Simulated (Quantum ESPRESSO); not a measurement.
## CuO under changes of volume

One of the cells (10.163 Å³/atom); the others are scaled copies at fixed shape and fractional positions:

```
CELL_PARAMETERS angstrom
2.34465 -1.71340 0.00000
2.34465 1.71340 0.00000
-0.86055 0.00000 5.05944
ATOMIC_POSITIONS crystal
Cu 0.00320 0.49680 0.00000
Cu 0.49680 0.00320 0.50000
O 0.57140 0.40560 0.25370
O 0.40560 0.57140 0.75370
```

```yaml
Program: Quantum ESPRESSO 7.5
Functional: r2SCAN
Potentials_or_basis: SG15 PBE 1.2
Cutoff: 1197 eV
Density_cutoff: 4789 eV
k_mesh: 4 × 4 × 2
Occupations: fermi-dirac, width 0.05 eV
Spin: no spin polarisation
```

```tsv
volume (Å³/atom)	energy over the lowest point (meV/atom)	pressure (GPa)	largest force (eV/Å)
9.553	19.26	11.8	1.011
9.756	7.33	7.0	0.936
9.959	1.11	2.8	0.866
10.163	0.00	-1.0	0.799
10.366	3.44	-4.4	0.760
10.569	?	?	?
10.772	22.07	-10.1	0.744
```

Question: What does the run at 10.569 Å³/atom give?

Answer: Energy over the lowest point 10.94 meV/atom; pressure -7.5 GPa; largest force 0.749 eV/Å.

Worked out: A Birch-Murnaghan fit of order 3 (a polynomial in V^(-2/3)) to the other rows has its minimum at 10.11 Å³/atom with B0 = V·E''(V) = 184 GPa and B' = 4.7 at fixed shape and positions, which overstates the stiffness. It gives 10.95 meV/atom at 10.569 Å³/atom, against the run's 10.94, and -dE/dV = -7.4 GPa, against -7.5.

Energies are extrapolated to zero smearing.

Caveats: all runs use coarse meshes; the potentials were made for another functional, which shifts forces and pressure; the run has no spin polarisation.

Cost: 7 timed runs behind this (r2SCAN single point; inputs of 4 atoms) needed 2.2 to 3 min of wall time each (median 2.4 min), on one thread of Arm Neoverse V2. Launch command: `OMP_NUM_THREADS=1 pw.x -in pw.in > pw.out`. The hosts were shared, so the times are rough.
